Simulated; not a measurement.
Crystal: BaHg.

```
CELL_PARAMETERS angstrom
4.17876 0.00000 0.00000
0.00000 4.17876 0.00000
0.00000 0.00000 4.17876
ATOMIC_POSITIONS crystal
Hg 0.50000 0.50000 0.50000
Ba 0.00000 0.00000 0.00000
```

The cell comes from a database or a generator and needn't be the stable form of this composition.

Base run:

- Program: an electronic-structure code
- Functional: r2SCAN
- Potentials or basis: built-in PAW
- Cutoff: 500 eV
- Density cutoff: 2000 eV
- k mesh: 7 × 7 × 7
- Occupations: fermi-dirac, width 0.05 eV
- Spin: no spin polarisation

Its results: band gap on the k mesh none (metal or under the smearing width); pressure -0.2 GPa.

**Question.** After a change of settings the same cell gave: band gap on the k mesh none (metal or under the smearing width); pressure 2.4 GPa. Which change was it?
A. occupations from fermi-dirac, width 0.05 eV to methfessel-paxton, width 0.1 eV; dispersion from none to D3(BJ)
B. functional from r2SCAN to BLYP; cutoff from 500 eV to 420 eV; density cutoff from 2000 eV to 1680 eV
C. functional from r2SCAN to PBEsol; cutoff from 500 eV to 420 eV; density cutoff from 2000 eV to 1680 eV; k mesh from 7 × 7 × 7 to 5 × 5 × 5
D. functional from r2SCAN to PBEsol; cutoff from 500 eV to 420 eV; density cutoff from 2000 eV to 1680 eV

**Answer.** B.

Caveats: the PAW data sets come from PBE, with cores solved anew for the run's functional, which leaves a small shift of forces and pressure; the potentials were made for another functional, which shifts forces and pressure (some runs).

Not every run made on this cell is shown here.

Timing: 7 timed runs behind this (inputs of 2 atoms) needed 2.2 to 8.8 s of wall time each (median 3.4 s), on 1 to 2 threads of Arm Neoverse V1 or Intel Xeon at 2.3 GHz. Among them: PBEsol band structure (2 runs), 2.2 to 2.9 s each on 2 threads; PBEsol single point, 2.7 s on one thread; BLYP band structure, 3.9 s on 2 threads; r2SCAN band structure, 5.9 s on 2 threads. Each time covers all that its run computed. The hosts were shared, and the program was a development build.
